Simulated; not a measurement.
**Where the states of ThSi₂ lie**

```
CELL_PARAMETERS angstrom
4.13600 0.00000 0.00000
-2.06800 3.58188 0.00000
0.00000 0.00000 4.12600
ATOMIC_POSITIONS crystal
Th 0.00000 0.00000 0.00000
Si 0.33333 0.66667 0.50000
Si 0.66667 0.33333 0.50000
```

The cell is COD entry 2310354, as deposited and not checked against the literature; nothing was relaxed.

No spin–orbit coupling, which matters for the heavy atoms here.

The calculation used DFT, PBE, all-electron LAPW, scalar-relativistic.

The runs use a Γ-centred 9×9×8 k mesh, Fermi–Dirac smearing of 0.08 eV, basis error target 0.5 meV/atom, no spin polarisation.

States per eV and cell, averaged over 0.4 eV, from -11.8 to 2.0 eV, with energies (bin centres) from the Fermi level; empty bins are left out. The partial columns, the largest 5 alone, are projections on Löwdin-orthogonalised atomic shells (those that the program's projection atoms carry: the occupied ones and, for some elements, an empty d or f shell; other empty shells have no column), summed over atoms of an element. Weights on diffuse s and p shells depend on that basis and aren't pure angular character.

```csv
E (eV),total,Si 3p,Th 5f,Th 6d,Si 3s,Th 7s
-11.7,0.04,0.00,0.00,0.00,0.02,0.01
-11.3,0.17,0.01,0.00,0.00,0.10,0.05
-10.9,0.30,0.03,0.00,0.01,0.17,0.06
-10.5,0.50,0.06,0.00,0.03,0.30,0.07
-10.1,1.38,0.16,0.01,0.18,0.83,0.06
-9.7,1.44,0.26,0.01,0.28,0.77,0.03
-9.3,0.79,0.17,0.01,0.11,0.43,0.02
-8.9,0.36,0.09,0.00,0.04,0.20,0.00
-8.5,0.20,0.06,0.00,0.03,0.09,0.00
-8.1,0.88,0.30,0.01,0.13,0.38,0.01
-7.7,0.87,0.31,0.02,0.12,0.37,0.01
-7.3,0.73,0.28,0.02,0.09,0.31,0.01
-6.9,0.54,0.22,0.01,0.08,0.21,0.00
-6.5,0.42,0.18,0.01,0.06,0.16,0.00
-6.1,0.34,0.15,0.01,0.05,0.12,0.00
-5.7,0.41,0.22,0.01,0.06,0.10,0.01
-5.3,0.62,0.37,0.01,0.08,0.09,0.04
-4.9,0.76,0.51,0.02,0.10,0.05,0.05
-4.5,2.36,1.69,0.04,0.36,0.07,0.11
-4.1,1.34,0.99,0.04,0.17,0.05,0.04
-3.7,1.37,0.99,0.04,0.22,0.02,0.04
-3.3,1.08,0.70,0.03,0.22,0.01,0.06
-2.9,1.97,1.17,0.04,0.58,0.03,0.06
-2.5,2.04,1.09,0.04,0.76,0.04,0.02
-2.1,2.40,1.11,0.09,1.03,0.05,0.01
-1.7,1.27,0.36,0.09,0.72,0.06,0.01
-1.3,0.53,0.16,0.06,0.23,0.07,0.01
-0.9,1.40,0.48,0.26,0.41,0.16,0.03
-0.5,2.64,0.86,0.55,0.75,0.28,0.04
-0.1,1.21,0.37,0.32,0.32,0.12,0.02
0.3,2.29,0.55,0.74,0.62,0.19,0.05
0.7,2.01,0.34,0.79,0.58,0.12,0.04
1.1,2.84,0.32,1.50,0.65,0.10,0.07
1.5,4.58,0.28,3.02,0.75,0.11,0.09
1.9,4.24,0.20,3.19,0.50,0.09,0.06
```

**Question.** Where is the centre of the filled Th 6d states between -14 eV and the top of the filled states?

**Answer.** -3.34 eV from the Fermi level.

The run behind this (3 atoms in its input) took 16 s of wall time on one thread (processor not recorded). The program was a development build.
